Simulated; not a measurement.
Computed with DFT PBE, scalar-relativistic, plane waves, PAW, and for the lanthanide a 4f-in-core norm-conserving potential. Cutoff 690 eV, Γ-centred meshes of about 0.25 Å⁻¹ or finer for metals and 0.3 Å⁻¹ for insulators (2π included), Gaussian smearing. No spin polarisation. Cell and atoms relax within the symmetry of the start, first on a coarse mesh.

One candidate of a structure search for TbZn was built on the sites of a database cell of MgGa (R-3m), with a guessed size:

```cif
data_structure
_symmetry_space_group_name_H-M 'R-3m:H'
_symmetry_Int_Tables_number 166
_cell_length_a 3.2981
_cell_length_b 3.2981
_cell_length_c 13.9740
_cell_angle_alpha 90.000
_cell_angle_beta 90.000
_cell_angle_gamma 120.000
_cell_volume 131.64
loop_
_atom_site_label
_atom_site_type_symbol
_atom_site_symmetry_multiplicity
_atom_site_Wyckoff_symbol
_atom_site_fract_x
_atom_site_fract_y
_atom_site_fract_z
_atom_site_occupancy
Tb1 Tb 3 b 0.66667 0.33333 0.83333 1
Zn1 Zn 3 a 0.00000 0.00000 0.00000 1
```

Q: What does it relax into?

A: It goes from R-3m at 21.9 Å³/atom to R-3m at 25.3 Å³/atom, and is of the CuPt (L1_1) type. Conventional cell: a = 3.628 Å, c = 13.300 Å. Tb is surrounded by 6 Zn at 3.05 Å and 6 Tb at 3.63 Å; Zn has 6 Tb at 3.05 Å and 6 Zn at 3.63 Å.

```
Tb Zn
1.0
     1.81409    1.04737    4.43348
    -1.81409    1.04737    4.43348
     0.00000   -2.09473    4.43348
Tb Zn
1 1
Direct
  0.50000 0.50000 0.50000
  0.00000 0.00000 0.00000
```

Q: Compare it with the best structure found for TbZn at this level.

A: It lies 220 meV/atom above the lowest cell, into which a cell as deposited in COD also relaxes. That cell is of the caesium chloride type. Space group Pm-3m (No. 221), cubic, a = 3.572 Å. Around Tb lie 8 Zn at 3.09 Å and 6 Tb at 3.57 Å; Zn is surrounded by 8 Tb at 3.09 Å and 6 Zn at 3.57 Å. Counting all near atoms (those within 1.25 times the shortest distance at each site; a plus sign parts nearer from farther groups), the guess's end has Tb 6+6, Zn 6+6 and the lowest cell has Tb 8+6, Zn 8+6. The lowest cell has 22.8 Å³/atom and no gap on its mesh; the guess's end has none either.

The guess's end is held by its symmetry and can be a saddle point. Forms with larger cells weren't tried and may lie lower. Some candidate types were left out of the draw beforehand, so a known form may be missing.

The lanthanide is trivalent by construction, without f bands, f moments or other valences.

Time and hardware: 5 of the runs behind this (PBE cell relaxation; inputs of 2 atoms) took 66 s to 3.3 min of wall time each (median 81 s), on one thread of Intel Xeon at 2.5 GHz (Skylake/Cascade Lake). Launch command: `dft run input.yaml --threads 1 --pin off --max-ram 2816MiB --backend cpu --events-out ev --progress --plain --runs-dir out`. The hosts were shared, so the times are rough. The program was a development build.
